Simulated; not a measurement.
**What moves the pressure of ThAs?**

```
CELL_PARAMETERS angstrom
0.00000 2.98600 2.98600
2.98600 0.00000 2.98600
2.98600 2.98600 0.00000
ATOMIC_POSITIONS crystal
Th 0.00000 0.00000 0.00000
As 0.50000 0.50000 0.50000
```

Atoms are numbered in the order listed.

The cell is COD entry 9008741, as deposited and not checked against the literature; nothing was relaxed.

Theory: DFT, PBE, all-electron LAPW, scalar-relativistic.

Numerical set-up: a Γ-centred 11×11×11 k mesh, Fermi–Dirac smearing of 0.08 eV, basis error target 1 meV/atom, no spin polarisation.

Spin–orbit coupling is off unless a change turns it on.

In this reference run the pressure is 2.1 GPa (positive in compression). Each change below is made alone, on the same k mesh, with fractional coordinates held unless an atom is moved; x, y and z are the Cartesian axes.

Order the changes by the shift of the pressure, most negative first.
A. spin-orbit coupling on
B. volume scaled by 0.97
C. functional r2scan
D. volume scaled by 1.03
E. functional lda
F. functional pbesol

E (-5.2 GPa), F (-3.5 GPa), D (-3.0 GPa), A (-0.2 GPa), C (+0.2 GPa), B (+3.5 GPa).

Timing: 7 timed runs behind this (inputs of 2 atoms) took 6.4 s to 1.9 min of wall time each (median 15 s), on one thread of AMD EPYC 9R14 (Zen 4) or AMD EPYC 9R45 (Zen 5), where recorded. Some hosts were shared with other jobs. The program was a development build.
